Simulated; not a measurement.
## One run on EuCd (Pm-3m): spin–orbit coupling, moments along [001]

All numbers below come from DFT, PBE, PAW with the program's default frozen-core files, fully relativistic files with spin-orbit coupling.

Command: `dft run input.yaml --threads 2 --pin off --max-ram 4096MiB --backend cpu --events-out ev --progress --plain --runs-dir out`

```yaml
crystal:
  lattice:
    - [3.91685441, 0.0, 0.0]
    - [0.0, 3.91685441, 0.0]
    - [0.0, 0.0, 3.91685441]
  atoms:
    - { symbol: Eu, position: [0.5, 0.5, 0.5], spin: 6.8, spin_axis: [0.0, 0.0, 1.0] }
    - { symbol: Cd, position: [0.0, 0.0, 0.0] }
magnetization:
  noncollinear: true
  spin_orbit: true
kpoints:
  mp_grid: { grid: [7, 7, 7] }
scf:
  occupations: { method: fermi_dirac, width: 0.05 }
  convergence: { dr2_threshold: 1.0e-09 }
  max_iter: 120
hamiltonian:
  xc: pbe
  pseudopotentials: { kind: paw_fr }
output:
  eigenvalues: false
  hubbard: { sites: [{ species: Eu, l: f }] }
  write_density: true
  write_potential: true
  elf: true
  volumetric_format: npy
```

Output:

```
settings of this run that can trade accuracy for cost: output.eigenvalues: false. Do not mix this run's numbers with those of runs without the same settings; the input reference describes each key
Eu: projections on atomic orbitals take those of the free atom [Kr 4d10] 4f7 5s2 5p6 5d0 6s2, of charge +0.00 (hamiltonian.pseudopotentials.projection_atoms); the dataset's partial waves leave at most 9.9e-4 of an orbital's norm unspanned inside its sphere
band count auto-derived: 52, from the close of a first SCF at 46 (N_el = 37.0; filled up to band 37; 46 by the electrons, moments and atoms)
Engine: dft
Pseudopotentials: kind: paw_fr
Pseudopotential: Eu, paw_fr, valence charge 17, recommended cutoff 420 eV (normal), Eu.paw#standard-fr
Pseudopotential: Cd, paw_fr, valence charge 20, recommended cutoff 420 eV (normal), Cd.paw#standard-fr
Functional definition: PBE
  parameter kappa = 0.804
  parameter beta = 0.06672455060314922
  exchange = pbe_x(kappa = kappa, mu = beta*pi^2/3)
  correlation = pbe_c(beta = beta)
Crystal: 2 atoms, lattice volume = 60.091 Å³
Basis set: ecut = 420 eV, 1189 PW (Γ)
Bands: 46, of which v1, the nominal top of the filled ones, is band 37 counted from 1 (36 counted from 0)
Symmetry: 8 space group operations + 8 with time reversal
Magnetic group: BNS 123.345 (UNI 1005), of the structure as read, at distance tolerance 3.9e-5 Å
k-points: 40 of 343 (time reversal used)
Projection manifold: j_resolved (fully-relativistic pseudo-atomic orbitals)
Non-local potential: Eu, projectors of the file, l = 0: 3, l = 1: 4, l = 2: 4, l = 3: 6
Non-local potential: Cd, projectors of the file, l = 0: 3, l = 1: 4, l = 2: 4, l = 3: 2
PAW form: soft (Blöchl's): semilocal exchange-correlation on the pseudo side does not see the compensation charge
PAW one-centre angular grid: Eu, 590 points (default); XC on 64 Gauss nodes
PAW one-centre angular grid: Cd, 590 points (default); XC on 64 Gauss nodes
Initial density: superposition of atomic densities (chi_scale 0.1, normalization cell)
Starting moments: Σ|m| = 6.8 μB on 1 of 2 sites
Initial wavefunctions: pseudopotential atomic-orbital guess
Functional: x = pbe(κ = 0.804, μ = 0.2195149727645171), c = pbe(β = 0.06672455060314922)
SCF iter   1: F=—  HF=-17032.116979 eV  |F-HF|=—  |Δ(HF+E_count)|=         —  Δρ=4.56e-1  dr2=4.18e0  dr2_m=2.87e1  ethr=3.10e-3  |M|=7.81e0 ∫|m|=7.82e0 μB  |m|>n=0.0e0 m-floor=0.0e0 τ_xc=0.0e0 mc-row=0.0e0  β_m=1.00  ⟨swp⟩=7.6  Hψ=8554  notcnv=0
preconditioner: auto → Kerker (q_TF=auto, 2.516 Å⁻¹)  [metal: Δε(μ)=0.002 eV  Ē_g=8.736 eV  σ=0.050 eV  W_gap=0.01  n_scr=18 (ndim 8)  ℏωp=24.9 eV  f_vac=0.000  D(μ)=3.17/eV (n_scr^D=26)]
spin=Noncollinear: Kerker preconditioning applied to the charge; magnetization (m_x, m_y, m_z) channels mix plain (no charge-response kernel on spin).
[...]
SCF 1, on 46 bands, converged in 21 iterations: F = -17033.624394 eV; the run's SCF on all bands comes behind
  greatest PAW one-centre occupation: 1.000 electrons in one spin orbital (limit 2), on the Cd atom at site 1 (counted from 0), in its partial waves of l = 0
The result of the SCF on 46 bands, without forces or a stress, told ahead of the SCF on all bands, whose result is the run's:
SCF converged after 21 iterations
Magnetization: |M| = 6.9829 μB,  M = (+0.0000, +0.0000, +6.9829) μB
Absolute magnetization: 6.9874 μB (∫|m|, with the PAW one-centre terms)
  site 0: m = (+0.0000, +0.0000, +6.7584) μB, |m| = 6.7584 μB  (R = 1.40 Å)
[...]
eigensolver tolerance schedule: the retry pair's looser diagonalisation over-reported the residual by 60532.25 of it (diagonalisation noise at an unbounded share of the residual, at the tolerance the schedule requests for it); recorded, not acted on — ethr = c·dr2/N_el stays at c = 1.0e-1
[...]
SCF iter   4: F=—  HF=-17033.624394 eV  |F-HF|=—  |Δ(HF+E_count)|=  9.13e-10  Δρ=2.22e-6  dr2=4.52e-9  dr2_m=2.94e-10  ethr=5.18e-11  |M|=6.98e0 ∫|m|=6.99e0 μB  |m|>n=0.0e0 m-floor=0.0e0 τ_xc=5.3e-4 mc-row=0.0e0  β_m=0.82  ⟨swp⟩=1.0  Hψ=2081  notcnv=0
SCF iter   5: F=—  HF=-17033.624394 eV  |F-HF|=—  |Δ(HF+E_count)|=  2.04e-10  Δρ=1.12e-6  dr2=1.41e-9  dr2_m=2.86e-11  ethr=1.22e-11  |M|=6.98e0 ∫|m|=6.99e0 μB  |m|>n=0.0e0 m-floor=0.0e0 τ_xc=5.3e-4 mc-row=0.0e0  β_m=0.61  ⟨swp⟩=1.0  Hψ=2080  notcnv=0
SCF iter   6: F=—  HF=-17033.624394 eV  |F-HF|=—  |Δ(HF+E_count)|=  2.91e-11  Δρ=9.61e-7  dr2=1.07e-9  dr2_m=2.01e-11  ethr=2.70e-12  |M|=6.98e0 ∫|m|=6.99e0 μB  |m|>n=0.0e0 m-floor=0.0e0 τ_xc=5.3e-4 mc-row=0.0e0  β_m=0.45  ⟨swp⟩=2.0  Hψ=3613  notcnv=0
SCF iter   7: F=-17033.624394 eV  HF=-17033.624394 eV  |F-HF|=7.31e-10  |Δ(HF+E_count)|=  1.82e-11  Δρ=8.39e-7  dr2=8.12e-10  dr2_m=1.72e-11  ethr=2.70e-12  |M|=6.98e0 ∫|m|=6.99e0 μB  |m|>n=0.0e0 m-floor=0.0e0 τ_xc=5.3e-4 mc-row=0.0e0  ⟨swp⟩=2.0  Hψ=2587  notcnv=0
SCF 2 converged in 7 iterations: F = -17033.624394 eV  dr2 = 8.12e-10
SCF converged after 28 iterations (21 of them on 46 bands)
Magnetization: |M| = 6.9829 μB,  M = (-0.0000, +0.0000, +6.9829) μB
Absolute magnetization: 6.9874 μB (∫|m|, with the PAW one-centre terms)
  site 0: m = (-0.0000, +0.0000, +6.7584) μB, |m| = 6.7584 μB  (R = 1.40 Å)
  site 1: m = (-0.0000, +0.0000, +0.0273) μB, |m| = 0.0273 μB  (R = 1.40 Å)
Free energy (F): -17033.624394 eV
Harris-Foulkes:  -17033.624394 eV  (|F-HF|=7.31e-10)
Internal energy: -17033.596262 eV  (E = F + TS)
E sigma→0 (E₀):  -17033.610328 eV
Entropy (-TS):   -0.028132 eV (-14.066 meV/atom)
Fermi energy:    11.528595 eV
--- Per-component energies (eV) ---
  E_band       = -454.098930
  E_kinetic    = 857.925662
  E_local      = -5295.537499  (includes V_loc(G=0)·N_el)
  E_nonlocal   = 499.663972
  E_hartree    = 2333.315979
  E_xc         = -355.216526
  E_vxc        = -426.136511  (∫ρ·V_xc dr)
  E_paw        = -10477.942462  (= ΣΔE_a)
  E_vpaw       = -756.647791  (= ΣTr[D̂ρ^β])
  E_aug_tail   = 0.000013  (compensation charges beyond the density's cutoff)
  E_ewald      = -4595.805402
  E_smearing   = -0.028132  (= −TS)
  E_closure    = -0.000000  (closes the sum)
  Σ components = -17033.624394   (vs F -17033.624394, Δ=0.00e0)
--- Occupation matrices: 1 shell (Löwdin-built; ε = 2.00e-2, provisional) ---
  Eu0 f_4F: site group Oh (m-3m)
  Eu0 f_4F spinor Tr n = 6.8229  λ = 0.002 0.002 0.002 0.003 0.003 0.003 0.003 0.921 0.951 0.966 0.990 0.990 0.992 0.995  [7× z3 0.14 (T1u 0.43) G3/2u(0.56) | x(x2-3y2) 0.46 (T2u 0.65) G3/2u(0.76) | 2× z(x2-y2) 0.36 (T2u 0.78) E5/2u(0.54) | 4× z3 0.25 (T1u 0.62) G3/2u(0.59)]
  Tr n, λ and their labels are of the run-group-symmetrised matrices; stabiliser: 16 of 96 elements of G0×{1,Θ} (closed), max defect 3.6e-15 at τ = 4.2e-3
settings of this run that can trade accuracy for cost: output.eigenvalues: false. Do not mix this run's numbers with those of runs without the same settings; the input reference describes each key
```

Site moments (μB): Eu1 (0.00, 0.00, 6.76); Cd2 (0.00, 0.00, 0.03). Cell moment 6.98 μB.

Without U a semilocal functional puts the f levels too near the Fermi level, which can change moments and the order of magnetic states; site and cell moments are spin moments. With open f shells a run can end in a state that isn't the lowest. None of this fixes the real material's magnetic order: only patterns that fit the cell were computed, at zero temperature, with a functional that can overstate moments.

It took 44 s on 2 threads of Arm Neoverse V2, on a shared host, peak memory 0.62 GiB.
